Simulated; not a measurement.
# Relaxation of EuO, rocksalt type

Wanted: the geometry at rest of EuO, rocksalt type (a known structure type filled with other elements, at an estimated volume), relaxing cell and atoms, and its electronic structure there.

All numbers below are computed with an electronic-structure code (DFT, r2SCAN, with U_eff = 6.8 eV on Eu f, collinear spin, plane waves, PAW).

**What was measured.**

Reference works give the cubic cell edge of EuO as $5.143$ Å [3] and $5.1439$ Å [4], and its Curie temperature as $69.2$ K [3] and $69.3$ K [2]. These Curie temperatures are for undoped EuO; electron doping, by oxygen deficiency or by Gd for example, can raise the ordering temperature. An epitaxial film on Si(001) orders at $69$ K and reaches $7\,\mu_B$ per Eu at $2$ K [6].

In an undoped single crystal, the zero-field $^{153}$Eu NMR central line lies at $138.45$ MHz at $4.2$ K [1]. The quadrupole splitting falls from about $0.75$ MHz at $4.2$ K to about $0.55$ MHz at $41.4$ K [1]. A three-magnon fit to the spin-lattice relaxation, with an exchange enhancement factor of about $8$, gives $(J_1+J_2)/k_B = 0.755 \pm 0.01$ K [1]. This agrees with earlier neutron scattering on single crystals, quoted in the same paper: $J_1/k_B = 0.625 \pm 0.007$ K and $J_2/k_B = 0.125 \pm 0.01$ K [1].

X-ray diffraction on polycrystalline EuO in neon shows a volume collapse of about $0.5\%$ near $35$ GPa without a change of structure, which the authors consider likely to be electronic in origin [10]. The first-order transition to the CsCl structure starts near $44$ GPa on compression, and both phases coexist up to $59$ GPa [10].

The compiled optical gap is $1.115$ eV at room temperature [3]; another reference work gives $1.12$ eV [7]. A calculation for the ferromagnetic ground state should be compared with a smaller gap than the room-temperature one, because magnetic order lowers the spin-up conduction band. The static dielectric constant, quoted from earlier infrared reflectivity on a crystal, is about $24$ [12].

Spin-resolved O K-edge absorption on a polycrystalline film at $20$ K shows spin-up and spin-down peaks at $536.0$ and $536.8$ eV, which seem to merge at $536.4$ eV above the Curie temperature [9]. The paper puts the nearly rigid exchange splitting near the conduction-band bottom at up to $0.6$ eV [9], whereas the peak positions differ by $0.8$ eV. These are energies of core-excited states, not ground-state band energies. In photoemission from Sm-doped films, the Eu$^{2+}$ $4f^7 \rightarrow 4f^6$ peak lies at about $2$ eV binding energy [11].

The remaining film values are doubtful as properties of bulk EuO. A $2$ nm film on hydrogen-passivated Si(001) has a moment of $4.4\,\mu_B$ per Eu$^{2+}$ at $2$ K, which its authors call close to bulk [8], though it is well below $7\,\mu_B$. A nanocrystalline film on Si, judged ferromagnetic by its authors, gives $5.7\,\mu_B$ per Eu at $10$ K in $5$ T, a field too weak to saturate it fully [5]. Ellipsometry on such films gives a refractive index of $2.1$ with negligible absorption, from which the authors conclude that there is no band gap in the near infrared [5]. That conflicts with the compiled gap, which falls within this spectral range.

Sources

[1] "Magnetic properties of pure and Gd doped EuO probed by NMR" (2004, arXiv:cond-mat/0410255)
[2] a printed reference work, on spin filter tunnel barriers and europium chalcogenides
[3] a printed reference work, on magnetic semiconductors: europium chalcogenides structure and properties
[4] a printed reference work, on lattice parameters of rock-salt type crystals
[5] "Highly oriented EuO nanocrystalline films via reduction process - NIR optical response" (2017, arXiv:1706.08291)
[6] "Atomic-Scale Engineering of Abrupt Interface for Direct Spin Contact of Ferromagnetic Semiconductor with Silicon" (2016, doi:10.1038/srep22841)
[7] a printed reference work, on spin filter barriers and multiferroic spintronic materials
[8] "Interface Engineering to Create a Strong Spin Filter Contact to Silicon" (2015, arXiv:1504.05108)
[9] "Exchange Splitting and Charge Carrier Spin Polarization in EuO" (2001, arXiv:cond-mat/0105527)
[10] "Reentrant valence transition in EuO at high pressures: beyond the bond-valence model" (2012, arXiv:1204.3003)
[11] "Valence state of Sm in single crystalline EuO thin films" (2017, arXiv:1701.09171)
[12] "Strain-induced increase of dielectric constant in EuO thin film" (2019, arXiv:1905.11051)

Compared below:

“Valence state of Sm in single crystalline EuO thin films”, 2017, arxiv:1701.09171 quotes, for a bulk crystal of EuO: lattice constant a 5.1435 Å.

The results are compared with them further down.

## Step 1: The cell

It takes space group Fm-3m (No. 225, cubic). The conventional cell has a = 5.168 Å, b = 5.168 Å, c = 5.168 Å, α = 90.00°, β = 90.00°, γ = 90.00°. Eu (site symmetry m-3m) has 6 O at 2.58 Å as nearest neighbours. Around O (site symmetry m-3m) lie 6 Eu at 2.58 Å.

Its coordinates follow in the input file.

It starts from an earlier solution of the starting cell (checkpoint.read).

## Step 2: The walk to rest

Input file input.yaml:

```yaml
crystal:
  lattice:
    - [5.16802288, 2.58401144, 2.58401144]
    - [2.58401144, 5.16802288, 2.58401144]
    - [2.58401144, 2.58401144, 5.16802288]
  atoms:
    - { symbol: Eu, position: [0.0, 0.0, 0.0], spin: 7.0 }
    - { symbol: Eu, position: [0.5, 0.5, 0.5], spin: 7.0 }
    - { symbol: O, position: [0.25, 0.25, 0.25] }
    - { symbol: O, position: [0.75, 0.75, 0.75] }
kpoints:
  mp_grid: { grid: [6, 6, 6], shift: [0, 0, 0] }
magnetization:
  spin_polarized: true
scf:
  occupations: { method: fermi_dirac }
  lower_state_search: "off"
hamiltonian:
  pseudopotentials: { kind: paw }
  xc: r2scan
  hubbard:
    projectors: all-electron-ortho-atomic
    sites: [{ species: Eu, l: f, u_eff: 6.8 }]
basis:
  ecutwfc: 500
  fft_grid_basis: typed
relax:
  max_steps: 60
  cell: { p_target: 0.0 }
output:
  forces: true
  stress: true
  eigenvalues: true
  bader: true
  populations: true
  elf: true
  write_potential: true
  volumetric_format: npy
  dos:
    e_range: [-12, 8]
    de: 0.05
    projected: { site_lists: { Eu: [Eu], O: [O] } }
checkpoint:
  read: saved_state
```

Command:

```bash
$ dft run input.yaml --threads 2 --pin off --max-ram 4096MiB --backend cpu --events-out ev --progress --plain --runs-dir out
```

The log of the run (excerpt; [...] marks lines left out):

```text
Warning: RAYON_NUM_THREADS=2 ignored (pool sized by the plan → 2); use --threads N
Eu: projections on atomic orbitals take those of the free atom [Kr 4d10] 4f7 5s2 5p6 5d0 6s2, of charge +0.00 (hamiltonian.pseudopotentials.projection_atoms); the dataset's partial waves leave at most 1.0e-3 of an orbital's norm unspanned inside its sphere
O: projections on atomic orbitals take those of the free atom [He] 2s2 2p4, of charge +0.00 (hamiltonian.pseudopotentials.projection_atoms); the dataset's partial waves leave at most 1.9e-8 of an orbital's norm unspanned inside its sphere
[...]
Pseudopotentials: kind: paw
Pseudopotential: Eu, paw, valence charge 17, recommended cutoff 500 eV (meta_gga), Eu.paw
Pseudopotential: O, paw, valence charge 6, recommended cutoff 500 eV (meta_gga), O.paw
Functional definition: r2SCAN
[...]
Crystal: 4 atoms, lattice volume = 69.015 Å³
Basis set: ecut = 500 eV, 1779 PW (Γ), exchange–correlation on 192×192×192 points (64 copies of the dense FFT grid, shifted against one another)
Bands: 36, of which v1, the nominal top of the filled ones, is band 23 counted from 1 (22 counted from 0)
Symmetry: 24 space group operations
Space group: Fm-3m (ITA 225), of the structure as read, at distance tolerance 4.1e-5 Å
Magnetic group: BNS 225.116 (UNI 1618), of the structure as read, at distance tolerance 4.1e-5 Å
k-points: 32 of 216
[...]
Starting moments: Σ|m| = 14 μB on 2 of 4 sites; this step starts from the density that it was given
[...]
SCF iter   1: F=-18703.680904 eV  HF=-18703.613851 eV  |F-HF|=6.71e-2  |Δ(HF+E_count)|=         —  Δρ=5.83e-3 (↑5.83e-3 ↓1.22e-3)  dr2=1.40e-2  dr2_τ=2.83e-3  dr2_m=5.22e-3  M=14.000 μB ∫|m|=14.422 μB  β_m=0.30  ethr=2.84e-5  ⟨swp⟩=2.4  Hψ=13318  notcnv=0
[...]
spin=Collinear: Resta preconditioning applied to the charge; magnetization (m = ρ↑ − ρ↓) channel mixes plain (no charge-response kernel on spin).
[...]
spin-set hold released at iteration 5 (settled: charge residual and site-moment steps within their bounds): the magnetisation degrees of freedom join the quasi-Newton model from the next iteration; the mixer history was flushed
[...]
relax step   1: F+E_penalty+E_count = -18703.69551237 eV  Δ(F+E_penalty+E_count) = +0.000e0 eV  max|allowed force component| = 4.060e-28 eV/Å  Δτ_max = 0.0000 Å  P = -1.034 GPa  Ω = 69.015 Å³  (10 SCF iters, dr2 threshold 1.00e-7 eV, accepted)
[...]
relax step   2: F+E_penalty+E_count = -18703.69508846 eV  Δ(F+E_penalty+E_count) = +4.239e-4 eV  max|allowed force component| = 5.427e-28 eV/Å  Δτ_max = 0.0000 Å  P = +1.399 GPa  Ω = 67.323 Å³  energy of the carried Pulay correction = +1.211e-3 eV  (8 SCF iters, dr2 threshold 4.00e-7 eV, [...]
spin=Collinear: Resta preconditioning applied to the charge; magnetization (m = ρ↑ − ρ↓) channel mixes plain (no charge-response kernel on spin).
[...]
SCF iter   5: F=-18703.698441 eV  HF=-18703.698438 eV  |F-HF|=3.16e-6  |Δ(HF+E_count)|=   2.55e-6  Δρ=6.87e-5 (↑6.86e-5 ↓6.87e-5)  dr2=8.12e-6  dr2_τ=1.74e-7  dr2_m=2.42e-7  M=14.000 μB ∫|m|=14.436 μB  β_m=1.20  ethr=9.30e-8  ⟨swp⟩=1.7  Hψ=3533  notcnv=0  κ⁻¹=4.3e-4(r=4)
```

## Step 3: The output, continued

Output, continued (excerpt; [...] marks lines left out):

```text
SCF iter   6: F=-18703.698444 eV  HF=-18703.698444 eV  |F-HF|=2.22e-7  |Δ(HF+E_count)|=   6.14e-6  Δρ=2.47e-5 (↑2.47e-5 ↓2.21e-5)  dr2=9.55e-7  dr2_τ=1.78e-8  dr2_m=4.07e-8  M=14.000 μB ∫|m|=14.436 μB  β_m=1.20  ethr=1.76e-8  ⟨swp⟩=2.2  Hψ=3624  notcnv=0  κ⁻¹=2.3e-4(r=5)
[...]
relax step   3: F+E_penalty+E_count = -18703.69847098 eV  Δ(F+E_penalty+E_count) = -2.959e-3 eV  max|allowed force component| = 2.038e-29 eV/Å  Δτ_max = 0.0000 Å  P = -0.026 GPa  Ω = 68.286 Å³  energy of the carried Pulay correction = +5.182e-4 eV  (14 SCF iters, accepted)
[...]
relax step   4: F+E_penalty+E_count = -18703.69792574 eV  Δ(F+E_penalty+E_count) = +5.452e-4 eV  max|allowed force component| = 5.259e-29 eV/Å  Δτ_max = 0.0000 Å  P = -0.030 GPa  Ω = 68.286 Å³  stress off target by 2.99e-2 GPa  SCF on the basis re-selected at this cell (its energy is not [...]
SCF converged after 7 iterations
[...]
    - [2.5747262216601428, 2.5747262216601428, 5.149657914098937]
  atoms:
    - { symbol: Eu, position: [4.643879658924493e-39, -3.3170568992317794e-39, -1.0898901240332992e-38] }
    - { symbol: Eu, position: [0.5000000000000002, 0.5000000000000002, 0.49999999999999967] }
    - { symbol: O, position: [0.2500000000000001, 0.2500000000000001, 0.24999999999999983] }
    - { symbol: O, position: [0.7500000000000001, 0.7500000000000001, 0.7499999999999998] }
--- Löwdin populations: 4 sites ---
  site symbol       q [e]    m [muB]
     0     Eu     16.3462     7.1025
     1     Eu     16.3462     7.1025
     2      O      6.6169    -0.1070
     3      O      6.6169    -0.1070
  spilling = 0.001605 (of n_electrons = 46.000000)
--- Bader charges: 4 sites ---
  site symbol  charge [e]  shift [e]    m [muB]
     0     Eu      1.4671     0.0000     7.0196
     1     Eu      1.4671     0.0000     7.0196
     2      O     -1.4671     0.0000    -0.0196
     3      O     -1.4671     0.0000    -0.0196
  estimated error of the sums over rays = 2.1e-4 e
```

Wall time 96 s (2 threads of Arm Neoverse V1, shared host); peak memory 1.1 GiB.

The steps of the relaxation:

| step | energy from step 1 (eV/cell) | largest force component (eV/Å) | pressure (GPa) | volume (Å³) |
| --- | --- | --- | --- | --- |
| 1 | 0.0000 | 0.0000 | -1.03 | 69.01 |
| 2x | 0.0004 | 0.0000 | 1.40 | 67.32 |
| 3 | -0.0030 | 0.0000 | -0.03 | 68.29 |
| 4 | -0.0024 | 0.0000 | -0.03 | 68.29 |

Step 1 is the start. Step 4 repeats the geometry before on a plane-wave basis chosen anew for that cell, so the energy can jump there without any move; the table keeps such jumps. 1 step was tried and not accepted (marked x).

| input's cell | before | after | change |
| --- | --- | --- | --- |
| a (Å) | 6.330 | 6.307 | -0.4 % |
| b (Å) | 6.330 | 6.307 | -0.4 % |
| c (Å) | 6.330 | 6.307 | -0.4 % |
| volume (Å³/atom) | 17.25 | 17.07 | -1.1 % |

## Step 4: States by energy

States per cell by energy window, from dos.tsv and pdos.tsv (tetrahedra; eV from the Fermi level):

| from | to | total | up | down | Eu d | Eu f | O p |
| --- | --- | --- | --- | --- | --- | --- | --- |
| -5.0 | -4.0 | 2.01 | 1.27 | 0.73 | 0.37 | 0.08 | 1.34 |
| -4.0 | -3.0 | 8.05 | 4.72 | 3.34 | 0.99 | 0.65 | 6.11 |
| -3.0 | -2.0 | 1.93 | 0.01 | 1.92 | 0.13 | 0.02 | 1.69 |
| -2.0 | -1.0 | 13.18 | 13.18 | 0.00 | 0.17 | 12.60 | 0.35 |
| -1.0 | 0.0 | 0.82 | 0.82 | 0.00 | 0.03 | 0.59 | 0.20 |
| 0.0 | 1.0 | 0.02 | 0.02 | 0.00 | 0.02 | 0.00 | 0.00 |
| 1.0 | 2.0 | 0.39 | 0.31 | 0.08 | 0.34 | 0.01 | 0.03 |
| 2.0 | 3.0 | 1.20 | 0.74 | 0.45 | 0.96 | 0.02 | 0.10 |
| 3.0 | 4.0 | 2.05 | 1.18 | 0.86 | 1.50 | 0.03 | 0.28 |

On the mesh the valence top lies at -0.54 eV and the conduction bottom at 0.40 eV on this scale.

## Step 5: Who holds the electrons, and the spin

By element, from the tables in the log (a charge is positive for electrons lost): Löwdin charges also hold the electrons that the projection spills.

| element | atoms | Bader charge (e) | Bader volume (Å³) | Löwdin charge (e) | Bader moment, size (μB) |
| --- | --- | --- | --- | --- | --- |
| Eu | 2 | +1.47 | 18.6 | +0.65 | 7.02 |
| O | 2 | -1.47 | 15.5 | -0.62 | 0.02 |

Occupation eigenvalues of the Hubbard shells:

| atom | shell | spin | eigenvalues |
| --- | --- | --- | --- |
| Eu1 | f | up | 0.99 0.99 0.99 0.99 1.00 1.00 1.00 |
| Eu1 | f | down | 0.00 0.00 0.00 0.00 0.00 0.00 0.00 |
| Eu2 | f | up | 0.99 0.99 0.99 0.99 1.00 1.00 1.00 |
| Eu2 | f | down | 0.00 0.00 0.00 0.00 0.00 0.00 0.00 |

The main site moments: Eu1 up, Eu2 up.

## Step 6: Real-space fields

Maps in the plane spanned by a and c at height 0.000 along b (axes of the input's cell), one cell: a runs left to right (19 points from zero), c bottom to top (19 points), 34° apart. These are the smooth PAW fields, not the true ones near the nuclei.

Valence density. Ten steps from '0' (0.04 e/Å³) to '9' (15.70 e/Å³), finer at the low end (step k begins (100^(k/10) - 1)/99 of the way up):
```
9986310000000000146
6887521111000000014
3677631111110000001
1356542112221000000
0123442112332100000
0011222111233210000
0011111101133321000
0011111000123332100
0011221100011232100
0001232110001122110
0001233321000111110
0000123331101111110
0000012332111222110
0000001233211244321
1000000122211245653
3100000011111136776
6410000000111125788
9641000000000013689
9963100000000001369
```

Spin density, at every second point. Values in e/Å³, 10 rows by 10 columns:
```
 8.99  5.68  0.08  0.01  0.01  0.01  0.01  0.01  0.03  1.46
 0.12  2.31  0.67  0.02  0.00  0.01  0.01  0.01  0.01  0.03
 0.01  0.04  0.19  0.06  0.01  0.00  0.00  0.01  0.01  0.01
 0.01  0.01  0.01  0.02  0.01  0.00 -0.01  0.00  0.01  0.01
 0.01  0.01  0.00  0.01  0.01  0.01  0.00  0.00  0.01  0.01
 0.01  0.01  0.00 -0.01  0.00  0.01  0.01  0.01  0.00  0.01
 0.01  0.01  0.01  0.00 -0.01  0.01  0.02  0.06  0.02  0.01
 0.02  0.01  0.01  0.01  0.00  0.00  0.01  0.19  0.67  0.08
 1.19  0.03  0.01  0.01  0.01  0.01  0.01  0.04  2.31  5.68
18.00  1.19  0.02  0.01  0.01  0.01  0.01  0.01  0.12  8.99
```

Atoms within 0.2 Å of the plane, in fractions of a and c: Eu at (0.00, 1.00).

## Step 7: Summary of results

| quantity | value |
| --- | --- |
| moves | 1 |
| energy gained | 0.7 meV/atom |
| largest move | 0.00 Å |
| space group (0.01 Å), before / after | Fm-3m / Fm-3m |
| cell | a = 6.307 Å, b = 6.307 Å, c = 6.307 Å, α = 33.56°, β = 33.56°, γ = 33.56° |
| volume | 17.07 Å³/atom (-1.1 %) |
| pressure at the end | -0.03 GPa |
| gap (mesh) | 0.93 eV, indirect |
| least direct gap | 1.19 eV |
| gap on the mesh, spin up / down | 0.93 / 3.83 eV |
| Bader charges | Eu +1.47, O -1.47 e |
| net moment | 14.00 μB per cell |
| largest moment | 7.02 μB on Eu (Bader basin) |

What this shows: The volume shrank by 1.1 %, and the atoms end where they began within the cell. The run held to 24 symmetry operations, so a lower structure without them is not ruled out. There is a gap of 0.93 eV, with the least direct gap at 1.19 eV; within 0.7 eV of the edges the states project mainly on Eu f (78 %) and O p (17 %) below and Eu d (93 %) above. The moments, up to 7.02 μB on Eu, are parallel: the net moment is 14.00 μB per cell against 14.44 μB of absolute spin density. Eu loses most charge (+1.47 e on average) and O gains most (-1.47 e).

Against the measured lattice constant a of EuO, 5.1435 Å (quoted in “Valence state of Sm in single crystalline EuO thin films”, 2017, arxiv:1701.09171), the calculated 5.150 Å is off by +0.1 %. The calculation has no thermal expansion or zero-point motion, which count for tenths of a per cent.

Caveats: one start, so the state may not be the lowest.
